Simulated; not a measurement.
CsHS: competing structures

Theory: DFT PBEsol, scalar-relativistic, plane waves, PAW. All cells share a 420 eV cutoff and Γ-centred k meshes spaced at most 0.3 Å⁻¹ (0.19 for metals, 2π included).

Temperature and zero-point effects are left out. Only the structures computed here compete, so a lower one can exist. The k mesh leaves about 4 meV/atom of noise in metals. No run is spin-polarised.

| # | started from | space group | atoms | V (Å³/atom) | ΔE (meV/atom) | gap on mesh (eV) |
| --- | --- | --- | --- | --- | --- | --- |
| 1 | database cell | I4/m (No. 87) | 12 | 24.4 | 0 | 3.34 |
| 2 | sites of a reported ScSiNi cell, changed | Cmcm (No. 63) | 6 | 28.7 | 23 | 3.05 |
| 3 | sites of a reported ZrSiTe cell, changed | P4/nmm (No. 129) | 6 | 25.1 | 26 | 2.68 |
| 4 | sites of a reported KLiTe cell, changed | P4/nmm (No. 129) | 6 | 21.6 | 734 | 0.00 |
| 5 | matlockite type, changed | P4/nmm (No. 129) | 6 | 22.7 | 875 | 0.00 |

The lowest structure: Space group I4/m (No. 87), tetragonal, a = 8.057 Å, c = 9.036 Å. Cs on Wyckoff site d (2 atoms of the primitive cell) has 4 H at 3.16 Å and 4 S at 3.60 Å (next S at 3.67 Å); around Cs on Wyckoff site e (2 atoms of the primitive cell) lie 4 H at 3.17 Å and 4 S at 3.61 Å (next S at 3.68 Å); H is coordinated by 1 S at 1.38 Å; S is coordinated by 1 H at 1.38 Å. Its energy against the elements is -0.832 eV/atom. Formation energies are uncorrected and refer to the lowest elemental structures computed at the same level (H₂ as a molecule).

```cif
data_structure
_symmetry_space_group_name_H-M 'I4/m'
_symmetry_Int_Tables_number 87
_cell_length_a 8.0571
_cell_length_b 8.0571
_cell_length_c 9.0362
_cell_angle_alpha 90.000
_cell_angle_beta 90.000
_cell_angle_gamma 90.000
_cell_volume 586.60
loop_
_atom_site_label
_atom_site_type_symbol
_atom_site_symmetry_multiplicity
_atom_site_Wyckoff_symbol
_atom_site_fract_x
_atom_site_fract_y
_atom_site_fract_z
_atom_site_occupancy
Cs1 Cs 4 d 0.50000 0.00000 0.25000 1
Cs2 Cs 4 e 0.00000 0.00000 0.27311 1
H1 H 8 h 0.23591 0.07217 0.00000 1
S1 S 8 h 0.75652 0.23546 0.00000 1
```

The second: Space group Cmcm (No. 63), orthorhombic, a = 5.167 Å, b = 7.342 Å, c = 9.065 Å. Cs is coordinated by 4 H at 3.46 Å, 6 S at 3.51–3.58 Å and 2 H at 4.01 Å (next Cs at 4.49 Å); H has 1 S at 1.36 Å; S is coordinated by 1 H at 1.36 Å.

(1) Which structure would take over first under pressure, if all were incompressible?

Results:

(1) Number 4, P4/nmm (No. 129), has the least ΔE/ΔV: 734 meV/atom over 24.44 − 21.58 Å³/atom, about 41 GPa. This crude estimate ignores compression.

Timing: 12 of the runs behind this took 1.7 s to 17 min of wall time each (median 36 s), on 1 to 8 threads of Arm Neoverse V1 (where recorded). For example: PBEsol relaxation (2 atoms), 6.5 s on one thread; PBEsol cell relaxation (8 runs, 4 to 32 atoms), 26 s to 17 min each on 1 to 2 threads. Each time covers all that its run computed. Some hosts were shared, and the program was a development build.
